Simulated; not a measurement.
# TiSe: stress in a strained cell

Aim: deform TiSe (equal xx and yy strain of +1 %) and compute stress, forces and field gradients with LAPW, PAW and all-electron datasets made for the crystal.

Program: an electronic-structure code. Level of theory: DFT PBEsol, scalar-relativistic. These are calculated values, not measurements.

### Step 1. Starting point

Symmetry: P6_3/mmc, No. 194, hexagonal system. The conventional cell has a = 3.559 Å, b = 3.559 Å, c = 6.220 Å, α = 90.00°, β = 90.00°, γ = 120.00°. Around Ti (site symmetry -3m) lie 6 Se at 2.58 Å. Se (site symmetry -6m2) is surrounded by 6 Ti at 2.58 Å.

Coordinates:

```xyz
4
Lattice="3.5590 0.0000 0.0000 -1.7795 3.0822 0.0000 0.0000 0.0000 6.2200" Properties=species:S:1:pos:R:3 pbc="T T T"
Ti    0.0000    0.0000    0.0000
Ti    0.0000    0.0000    3.1100
Se    0.0000    2.0548    1.5550
Se    1.7795    1.0274    4.6650
```

Atoms are numbered in the order of the input: Ti1, Ti2, Se3, Se4.

### Step 2. The deformed structure

Space group P6_3/mmc before, P6_3/mmc after.

### Step 3. LAPW, all electrons

Contents of input.yaml:

```yaml
crystal:
  lattice:
    - [3.5945880704, 0.0, 0.0]
    - [-1.7972940352, 3.1130045851, 0.0]
    - [0.0, 0.0, 6.22]
  atoms:
    - { symbol: Ti, position: [0.0, 0.0, 0.0] }
    - { symbol: Ti, position: [0.0, 0.0, 0.5] }
    - { symbol: Se, position: [0.3333333333, 0.6666666667, 0.25] }
    - { symbol: Se, position: [0.6666666667, 0.3333333333, 0.75] }
kpoints:
  mp_grid: { grid: [11, 11, 6] }
  band_path:
    path:
      - [0.0, 0.0, 0.0]
      - [0.5, 0.0, 0.0]
      - [0.3333333333, 0.3333333333, 0.0]
      - [0.0, 0.0, 0.0]
      - [0.0, 0.0, 0.5]
      - [0.5, 0.0, 0.5]
      - [0.3333333333, 0.3333333333, 0.5]
      - [0.0, 0.0, 0.5]
      - [0.5, 0.0, 0.5]
    npoints: 5
scf:
  occupations: { method: fermi_dirac, width: 0.05 }
hamiltonian:
  xc: pbesol
  pseudopotentials: { kind: all_electron, lapw: { basis_error: 0.0005 } }
output:
  forces: true
  stress: true
  eigenvalues: true
```

On the command line:

```sh
$ dft run input.yaml --threads 1 --pin off --max-ram 4096MiB --backend cpu --events-out ev --progress --plain --runs-dir out
```

### Step 4. PAW on the default files

Contents of input.yaml:

```yaml
crystal:
  lattice:
    - [3.5945880704, 0.0, 0.0]
    - [-1.7972940352, 3.1130045851, 0.0]
    - [0.0, 0.0, 6.22]
  atoms:
    - { symbol: Ti, position: [0.0, 0.0, 0.0] }
    - { symbol: Ti, position: [0.0, 0.0, 0.5] }
    - { symbol: Se, position: [0.3333333333, 0.6666666667, 0.25] }
    - { symbol: Se, position: [0.6666666667, 0.3333333333, 0.75] }
kpoints:
  mp_grid: { grid: [11, 11, 6] }
scf:
  occupations: { method: fermi_dirac, width: 0.05 }
hamiltonian:
  xc: pbesol
  pseudopotentials: { kind: paw }
output:
  forces: true
  stress: true
  eigenvalues: true
  efg: { contact_densities: true }
```

### Step 5. Datasets made for this crystal

Changes to input.yaml since step 4:

```diff
@@ -16,3 +16,3 @@
   xc: pbesol
-  pseudopotentials: { kind: paw }
+  pseudopotentials: { kind: all_electron, datasets: crystal }
 output:
```

(Steps that only read results are left out.)

Q: Predict the outcome of this session. Wanted: pressure; largest shear or deviatoric stress.

As calculated:

```
                                 quantity                                              value
                                 pressure  LAPW -2.72, PAW -2.72, crystal datasets -2.73 GPa
largest shear or deviatoric stress (LAPW)                                           5.76 GPa
```

**Reading.** The largest part of the stress beyond the pressure is 5.76 GPa in size, in the zz component; the atoms are carried along and not relaxed. No run of the undeformed cell stands beside it, so pressure and stress hold what the given cell had before the change, as far as its symmetry allows. PAW: stress within 0.02 GPa of LAPW. Crystal datasets: stress within 0.01 GPa of LAPW.

Cost: 3 timed runs behind this (inputs of 4 atoms) needed 4.3 to 30 s of wall time each, on one thread of AMD EPYC 9R45 (Zen 5). The hosts were shared, and the program was a development build.
